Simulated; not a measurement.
# EuN (Fm-3m): reference runs

How does EuN come out in PBE? The cell is run as given and disturbed.

Program: an electronic-structure code. These are calculated values, not measurements. Logs are shortened: lines on timing, memory, paths and dates and some standing lists are left out, and cuts for length are marked.

## (1) The crystal as given

Symmetry: Fm-3m, No. 225, cubic system. Conventional cell: a = 5.014 Å, b = 5.014 Å, c = 5.014 Å, α = 90.00°, β = 90.00°, γ = 90.00°. Around Eu (site symmetry m-3m) lie 6 N at 2.51 Å. Around N (site symmetry m-3m) lie 6 Eu at 2.51 Å.

## (2) Single point, PBE, collinear spin, ferromagnetic start

input.yaml

```yaml
crystal:
  lattice:
    - [0.0, 2.507, 2.507]
    - [2.507, 0.0, 2.507]
    - [2.507, 2.507, 0.0]
  atoms:
    - { symbol: Eu, position: [0.0, 0.0, 0.0], spin: 7.0 }
    - { symbol: "N", position: [0.5, 0.5, 0.5] }
hamiltonian:
  xc: pbe
  pseudopotentials: { kind: paw }
magnetization:
  spin_polarized: true
kpoints:
  mp_grid: { grid: [9, 9, 9] }
scf:
  occupations: { method: fermi_dirac, width: 0.05 }
output:
  forces: true
  stress: true
  eigenvalues: true
  write_density: true
  write_potential: true
  elf: true
  volumetric_format: npy
```

Potentials or basis: built-in PAW.

Command:

```
> dft run input.yaml --threads 2 --pin off --max-ram 5120MiB --backend cpu --events-out ev --progress --plain --runs-dir out
```

Standard output:

```text
Warning: RAYON_NUM_THREADS=2 ignored (pool sized by the plan → 2); use --threads N
Engine: dft, aarch64-unknown-linux-gnu
Pseudopotentials: kind: paw
Pseudopotential: Eu, paw, valence charge 17, recommended cutoff 420 eV (normal), Eu.paw
Pseudopotential: N, paw, valence charge 5, recommended cutoff 420 eV (normal), N.paw
Functional definition: PBE
  parameter kappa = 0.804
  parameter beta = 0.06672455060314922
  exchange = pbe_x(kappa = kappa, mu = beta*pi^2/3)
  correlation = pbe_c(beta = beta)
Crystal: 2 atoms, lattice volume = 31.513 Å³
Basis set: ecut = 420 eV, 609 PW (Γ), exchange–correlation on 48×48×48 points (8 copies of the dense FFT grid, shifted against one another)
Bands: 19, of which v1, the nominal top of the filled ones, is band 11 counted from 1 (10 counted from 0)
Symmetry: 48 space group operations
Space group: Fm-3m (ITA 225), of the structure as read, at distance tolerance 3.2e-5 Å
Magnetic group: BNS 225.116 (UNI 1618), of the structure as read, at distance tolerance 3.2e-5 Å
k-points: 35 of 729
Non-local potential: Eu, projectors of the file, l = 0: 3, l = 1: 2, l = 2: 2, l = 3: 3
Non-local potential: N, projectors of the file, l = 0: 2, l = 1: 2, l = 2: 1
PAW form: soft (Blöchl's): semilocal exchange-correlation on the pseudo side does not see the compensation charge
PAW one-centre angular grid: Eu, 590 points (default); XC on 64 Gauss nodes
PAW one-centre angular grid: N, 110 points (default); XC on 64 Gauss nodes
Initial density: superposition of atomic densities (chi_scale 0.1, normalization cell)
Starting moments: Σ|m| = 7 μB on 1 of 2 sites
Initial wavefunctions: pseudopotential atomic-orbital guess
Functional: x = pbe(κ = 0.804, μ = 0.2195149727645171), c = pbe(β = 0.06672455060314922)
SCF iter   1: F=—  HF=-9154.158265 eV  |F-HF|=—  |Δ(HF+E_count)|=         —  Δρ=8.23e-2 (↑7.20e-2 ↓8.23e-2)  dr2=9.85e0  dr2_m=1.78e-1  M=6.000 μB ∫|m|=6.330 μB  β_m=0.30  ethr=3.10e-3  ⟨swp⟩=5.8  Hψ=5613  notcnv=0
Mixer restart at iter 1: flushing history
preconditioner: auto → Kerker (q_TF=auto, 2.570 Å⁻¹)  [metal: Δε(μ)=0.010 eV  Ē_g=12.412 eV  σ=0.050 eV  W_gap=0.05  n_scr=14 (ndim 8)  ℏωp=29.6 eV  f_vac=0.000  D(μ)=4.91/eV (n_scr^D=64)]
spin=Collinear: Kerker preconditioning applied to the charge; magnetization (m = ρ↑ − ρ↓) channel mixes plain (no charge-response kernel on spin).
SCF iter   2: F=—  HF=-9152.724789 eV  |F-HF|=—  |Δ(HF+E_count)|=    1.43e0  Δρ=4.31e-2 (↑2.98e-2 ↓4.31e-2)  dr2=2.20e0  dr2_m=9.73e-2  M=6.000 μB ∫|m|=6.469 μB  β_m=0.41  ethr=3.10e-3  ⟨swp⟩=2.7  Hψ=2965  notcnv=0  defer=104
SCF iter   3: F=—  HF=-9152.375824 eV  |F-HF|=—  |Δ(HF+E_count)|=   3.49e-1  Δρ=1.76e-2 (↑1.76e-2 ↓1.64e-2)  dr2=1.64e-1  dr2_m=2.65e-2  M=6.000 μB ∫|m|=6.600 μB  β_m=0.60  ethr=3.10e-3  ⟨swp⟩=2.2  Hψ=2282  notcnv=0  defer=104
SCF iter   4: F=—  HF=-9152.392205 eV  |F-HF|=—  |Δ(HF+E_count)|=         —  Δρ=9.39e-3 (↑9.39e-3 ↓6.26e-3)  dr2=3.49e-2  dr2_m=9.35e-3  M=6.000 μB ∫|m|=6.699 μB  β_m=0.60  ethr=7.44e-4  ⟨swp⟩=2.3  Hψ=2147  notcnv=0  defer=105
Mixer restart at iter 4: flushing history
SCF iter   5: F=—  HF=-9152.405403 eV  |F-HF|=—  |Δ(HF+E_count)|=   1.32e-2  Δρ=4.49e-3 (↑4.49e-3 ↓3.51e-3)  dr2=1.09e-2  dr2_m=1.84e-3  M=6.000 μB ∫|m|=6.719 μB  β_m=0.77  ethr=1.59e-4  ⟨swp⟩=2.6  Hψ=2259  notcnv=0  defer=105
SCF iter   6: F=—  HF=-9152.416436 eV  |F-HF|=—  |Δ(HF+E_count)|=   1.10e-2  Δρ=5.39e-3 (↑5.39e-3 ↓1.38e-3)  dr2=9.60e-3  dr2_m=1.99e-3  M=6.000 μB ∫|m|=6.763 μB  β_m=0.74  ethr=4.94e-5  ⟨swp⟩=2.3  Hψ=2044  notcnv=0  defer=105
SCF iter   7: F=—  HF=-9152.423756 eV  |F-HF|=—  |Δ(HF+E_count)|=   7.32e-3  Δρ=1.52e-3 (↑1.52e-3 ↓8.73e-4)  dr2=2.25e-3  dr2_m=7.30e-5  M=6.000 μB ∫|m|=6.786 μB  β_m=0.87  ethr=4.36e-5  ⟨swp⟩=2.3  Hψ=2682  notcnv=0  defer=105
SCF iter   8: F=—  HF=-9152.424072 eV  |F-HF|=—  |Δ(HF+E_count)|=   3.15e-4  Δρ=3.62e-4 (↑3.62e-4 ↓3.14e-4)  dr2=1.33e-4  dr2_m=7.11e-6  M=6.000 μB ∫|m|=6.791 μB  β_m=0.94  ethr=1.02e-5  ⟨swp⟩=2.1  Hψ=2378  notcnv=0  defer=105
SCF iter   9: F=—  HF=-9152.424133 eV  |F-HF|=—  |Δ(HF+E_count)|=   6.18e-5  Δρ=1.44e-4 (↑1.44e-4 ↓8.70e-5)  dr2=1.34e-5  dr2_m=6.62e-7  M=6.000 μB ∫|m|=6.791 μB  β_m=0.97  ethr=6.04e-7  ⟨swp⟩=2.0  Hψ=2093  notcnv=0  defer=105
SCF iter  10: F=—  HF=-9152.422072 eV  |F-HF|=—  |Δ(HF+E_count)|=   2.06e-3  Δρ=3.74e-5 (↑3.74e-5 ↓2.31e-5)  dr2=8.59e-7  dr2_m=6.66e-8  M=6.000 μB ∫|m|=6.791 μB  β_m=0.98  ethr=6.08e-8  ⟨swp⟩=2.0  Hψ=2060  notcnv=0  defer=105
SCF iter  11: F=—  HF=-9152.422072 eV  |F-HF|=—  |Δ(HF+E_count)|=   5.04e-7  Δρ=7.02e-6 (↑7.02e-6 ↓6.96e-6)  dr2=6.04e-8  dr2_m=7.96e-10  M=6.000 μB ∫|m|=6.791 μB  β_m=0.97  ethr=3.90e-9  ⟨swp⟩=2.1  Hψ=1845  notcnv=0  defer=105
SCF iter  12: F=—  HF=-9152.422072 eV  |F-HF|=—  |Δ(HF+E_count)|=   4.60e-8  Δρ=4.39e-6 (↑4.39e-6 ↓1.24e-6)  dr2=8.64e-9  dr2_m=1.15e-9  M=6.000 μB ∫|m|=6.791 μB  β_m=0.98  ethr=2.74e-10  ⟨swp⟩=2.0  Hψ=1671  notcnv=0  defer=105
SCF iter  13: F=-9152.422072 eV  HF=-9152.422072 eV  |F-HF|=6.76e-9  |Δ(HF+E_count)|=   1.19e-8  Δρ=4.44e-6 (↑4.44e-6 ↓4.06e-7)  dr2=6.93e-9  dr2_m=1.24e-9  M=6.000 μB ∫|m|=6.791 μB  ethr=3.93e-11  ⟨swp⟩=9.6  Hψ=8657  notcnv=0
SCF 1 converged in 13 iterations: F = -9152.422072 eV  dr2 = 6.93e-9
SCF converged after 13 iterations
Magnetization: 6.0000 μB (14.0000 up, 8.0000 down)
Absolute magnetization: 6.7909 μB (∫|ρ↑−ρ↓|, with the PAW one-centre terms)
Spin contamination: 0.2265 ħ² per cell (⟨S²⟩ above its minimum at these occupations)
Per-site moments (μB) at R_I (Å): [(6.147137391179819, 1.0341375000000002), (-0.3894414294944311, 1.0341375000000002)]
Free energy (F): -9152.422072 eV
Harris-Foulkes:  -9152.422072 eV  (|F-HF|=6.76e-9)
Internal energy: -9152.398887 eV  (E = F + TS)
E sigma→0 (E₀):  -9152.410479 eV
Entropy (-TS):   -0.023186 eV (-11.593 meV/atom)
Fermi energy:    13.575447 eV
--- Per-component energies (eV) ---
  E_band       = 76.229847
  E_kinetic    = 496.858342
  E_local      = -1717.563711  (includes V_loc(G=0)·N_el)
  E_nonlocal   = 485.798129
  E_hartree    = 659.307582
  E_xc         = -246.174764
  E_vxc        = -290.588502  (∫ρ·V_xc dr)
  E_paw        = -6497.357465  (= ΣΔE_a)
  E_vpaw       = -216.893092  (= ΣTr[D̂ρ^β])
  E_aug_tail   = 0.000093  (compensation charges beyond the density's cutoff)
  E_ewald      = -2333.267092
  E_smearing   = -0.023186  (= −TS)
  E_closure    = 0.000000  (closes the sum)
  Σ components = -9152.422072   (vs F -9152.422072, Δ=0.00e0)
--- Forces (eV/Å), atoms counted from 1 ---
  atom   1  Eu    -0.00000000     0.00000000     0.00000000
  atom   2  N      0.00000000     0.00000000    -0.00000000
  max |Σ_I F_I| component: 1.10e-29 eV/Å
--- Stress (GPa, compression-positive) ---
        1.993614      -0.000000      -0.000000
        0.000000       1.993614       0.000000
       -0.000000      -0.000000       1.993614
  P = ⅓ Tr σ = 1.9936 GPa (19.936 kbar)
--- Band table (eV; the first three rows and the last of 70) ---
  k-point 0 ↑: bands = ["-26.9669", "-5.0822", "-5.0822", "-5.0822", "1.1752", "12.2749", "12.2749", "12.2749", "12.9913", "13.2839", "13.2839", "13.2839", "14.9950", "14.9950", "14.9950", "16.8376", "16.8376", "16.8376", "17.4827"]
  k-point 1 ↑: bands = ["-26.9535", "-5.2785", "-5.0944", "-5.0944", "1.4125", "12.0529", "12.2247", "12.2247", "12.9981", "13.2511", "13.2511", "13.2848", "14.3782", "14.5659", "14.5659", "17.0311", "17.1873", "17.1873", "18.2440"]
  k-point 2 ↑: bands = ["-26.9196", "-5.7255", "-5.1251", "-5.1251", "1.9690", "11.3753", "12.0624", "12.0624", "13.0240", "13.1825", "13.1825", "13.2871", "13.6941", "13.8891", "13.8891", "17.4577", "18.0530", "18.0530", "19.6593"]
  k-point 34 ↓: bands = ["-24.0106", "-4.0530", "-3.7652", "-3.5693", "1.7501", "11.4339", "12.5570", "12.6826", "16.7424", "17.2076", "17.6307", "17.6399", "17.7337", "17.8576", "17.8879", "18.7921", "19.5299", "22.0831", "23.2468"]
```

Run time: 2.9 s. Hardware: 2 threads of Arm Neoverse V1, shared host; peak memory 0.35 GiB.

What came out:

* Free energy: -9152.4221 eV
* Pressure: 2.0 GPa
* Band gap on the k mesh: none (metal or under the smearing width)
* Net moment: 6.00 μB per cell
* Absolute moment: 6.79 μB per cell
* Site moments: Eu +6.15; N -0.39 μB

Levels at points of the mesh, in eV from the Fermi level:
Spin up:
| k point | band 10 | band 11 | band 12 | band 13 | band 14 | band 15 | band 16 | band 17 | band 18 | band 19 |
| --- | --- | --- | --- | --- | --- | --- | --- | --- | --- | --- |
| (0.00, 0.00, 0.00) | -0.29 | -0.29 | -0.29 | 1.42 | 1.42 | 1.42 | 3.26 | 3.26 | 3.26 | 3.91 |
Spin down:
```csv
k point,band 5,band 6,band 7,band 8,band 9,band 10,band 11,band 12
"(0.00, 0.00, 0.00)",-12.78,-0.56,-0.56,-0.56,3.67,4.11,4.11,4.11
```

Caveat: the pressure holds a Pulay correction of +0.3 GPa for the finite cutoff; spin-orbit coupling is left out, which moves the levels of the heavy elements; a cell with one magnetic atom can't hold antiferromagnetic order, which such compounds often take; without U or exact exchange the f levels are misplaced, which can close gaps and shift moments and volumes. With open d or f shells a metallic result of PBE can be an artefact of self-interaction; +U or a hybrid may open a gap.

## (3) Single point, PBE, collinear spin, ferromagnetic start (atoms moved at random, drawn with an rms of 0.05 Å)

input.yaml, as its differences from that of step 2:

```diff
@@ -6,4 +6,4 @@
   atoms:
-    - { symbol: Eu, position: [0.0, 0.0, 0.0], spin: 7.0 }
-    - { symbol: "N", position: [0.5, 0.5, 0.5] }
+    - { symbol: Eu, position: [-0.011895, -0.00623, 0.023015], spin: 7.0 }
+    - { symbol: "N", position: [0.489729, 0.495272, 0.516606] }
 hamiltonian:
```

Potentials or basis: built-in PAW.

Command:

```
> dft run input.yaml --threads 2 --pin off --max-ram 5120MiB --backend cpu --events-out ev --progress --plain --runs-dir out
```

Standard output:

```text
Warning: RAYON_NUM_THREADS=2 ignored (pool sized by the plan → 2); use --threads N
[... 9 set-up lines as earlier in the session ...]
Crystal: 2 atoms, lattice volume = 31.513 Å³
Basis set: ecut = 420 eV, 609 PW (Γ), exchange–correlation on 48×48×48 points (8 copies of the dense FFT grid, shifted against one another)
Bands: 19, of which v1, the nominal top of the filled ones, is band 11 counted from 1 (10 counted from 0)
Symmetry: 1 space group operations
[... 51 lines left out ...]
  E_vpaw       = -216.888876  (= ΣTr[D̂ρ^β])
  E_aug_tail   = 0.000093  (compensation charges beyond the density's cutoff)
  E_ewald      = -2333.238082
  E_smearing   = -0.023174  (= −TS)
  E_closure    = 0.000000  (closes the sum)
  Σ components = -9152.421791   (vs F -9152.421791, Δ=0.00e0)
--- Forces (eV/Å), atoms counted from 1 ---
  atom   1  Eu    -0.01941870    -0.01893326     0.01235004
  atom   2  N      0.01941973     0.01893435    -0.01235066
  max |Σ_I F_I| component: 1.09e-6 eV/Å
--- Stress (GPa, compression-positive) ---
        2.003658      -0.001307       0.000857
       -0.001307       2.002705       0.000830
        0.000857       0.000830       1.992187
  P = ⅓ Tr σ = 1.9995 GPa (19.995 kbar)
--- Band table (eV; the first three rows and the last of 730) ---
  k-point 0 ↑: bands = ["-26.9669", "-5.0824", "-5.0823", "-5.0822", "1.1751", "12.2741", "12.2743", "12.2743", "12.9911", "13.2838", "13.2838", "13.2838", "14.9902", "14.9919", "14.9926", "16.8384", "16.8400", "16.8438", "17.4823"]
  k-point 1 ↑: bands = ["-26.9535", "-5.2786", "-5.0945", "-5.0944", "1.4124", "12.0521", "12.2240", "12.2241", "12.9980", "13.2510", "13.2510", "13.2847", "14.3759", "14.5643", "14.5644", "17.0334", "17.1878", "17.1889", "18.2448"]
  k-point 2 ↑: bands = ["-26.9196", "-5.7257", "-5.1252", "-5.1251", "1.9686", "11.3747", "12.0615", "12.0615", "13.0238", "13.1823", "13.1823", "13.2871", "13.6933", "13.8885", "13.8886", "17.4586", "18.0533", "18.0538", "19.6598"]
  k-point 364 ↓: bands = ["-24.0479", "-4.7504", "-3.2071", "-3.0942", "2.6511", "10.2858", "11.4824", "11.6481", "17.2709", "17.4621", "17.5170", "17.7203", "17.7448", "17.8533", "17.9331", "19.6417", "20.4186", "21.2622", "22.8771"]
```

rho_z.tsv:

```text
# z_ang	rho[e/angstrom^3]	rho_spin[e/angstrom^3]
# format = dft-planar-average/11
# lattice	0.000000000	2.507000000	2.507000000
# lattice	2.507000000	0.000000000	2.507000000
# lattice	2.507000000	2.507000000	0.000000000
# sites	2
# site	63	0.042079995	0.027877840	-0.045439375
# site	7	2.536778146	2.522881845	2.469397507
0.000000	1.328653e0	7.637282e-1
0.147726	1.335363e0	7.708159e-1
0.295453	1.231433e0	6.502514e-1
0.443179	1.052861e0	4.607233e-1
0.590906	8.507600e-1	2.777494e-1
0.738632	6.675349e-1	1.461978e-1
[... 16 lines left out ...]
3.249981	1.028226e0	4.407313e-1
3.397707	1.213384e0	6.326786e-1
```

v_z.tsv:

```text
# z_ang	v_es[eV]	v_tot_up[eV]	v_tot_dn[eV]
# format = dft-planar-average/11
# xc	pbe
# density_cutoff_ev	1680
# datasets	Eu=:simpson_from_first_knot:soft	N=:simpson_from_first_knot:soft
# lattice	0.000000000	2.507000000	2.507000000
# lattice	2.507000000	0.000000000	2.507000000
# lattice	2.507000000	2.507000000	0.000000000
# sites	2
# site	63	0.042079995	0.027877840	-0.045439375
# site	7	2.536778146	2.522881845	2.469397507
0.000000	9.242842e-1	-1.151608e1	-1.096285e1
0.147726	8.914397e-1	-1.156405e1	-1.101072e1
0.295453	1.542055e0	-1.087540e1	-1.032926e1
0.443179	2.783734e0	-9.514938e0	-8.984250e0
0.590906	4.455231e0	-7.629617e0	-7.124158e0
0.738632	6.359710e0	-5.438108e0	-4.973260e0
[... 16 lines left out ...]
3.249981	2.932353e0	-9.291007e0	-8.757004e0
3.397707	1.637876e0	-1.073415e1	-1.018714e1
```

It took 43 s on 2 threads of Arm Neoverse V1, shared host; peak memory 0.71 GiB.

What came out:

| Item | Value |
| --- | --- |
| Free energy | -9152.4218 eV |
| Pressure | 2.0 GPa |
| Largest force | 0.030 eV/Å |
| Band gap on the k mesh | none (metal or under the smearing width) |
| Net moment | 6.00 μB per cell |
| Absolute moment | 6.79 μB per cell |
| Site moments | Eu +6.14; N -0.39 μB |

Forces on the atoms (eV/Å):
```
Eu  -0.019 -0.019  0.012
N    0.019  0.019 -0.012
```

Levels at points of the mesh, in eV from the Fermi level:
Spin up:
| k point | band 12 | band 13 | band 14 | band 15 | band 16 | band 17 |
| --- | --- | --- | --- | --- | --- | --- |
| (0.00, 0.00, 0.00) | -0.29 | 1.41 | 1.42 | 1.42 | 3.26 | 3.26 |
Spin down:
```
           k point  band 4  band 5  band 6  band 7  band 8  band 9  band 10  band 11  band 12  band 13
(0.00, 0.00, 0.00)  -16.53  -12.78   -0.56   -0.56   -0.56    3.67     4.11     4.11     4.11     4.36
```

Caveat: the pressure holds a Pulay correction of +0.3 GPa for the finite cutoff; spin-orbit coupling is left out, which moves the levels of the heavy elements; a cell with one magnetic atom can't hold antiferromagnetic order, which such compounds often take; without U or exact exchange the f levels are misplaced, which can close gaps and shift moments and volumes. The state reached can hang on the start; a lower one may exist.
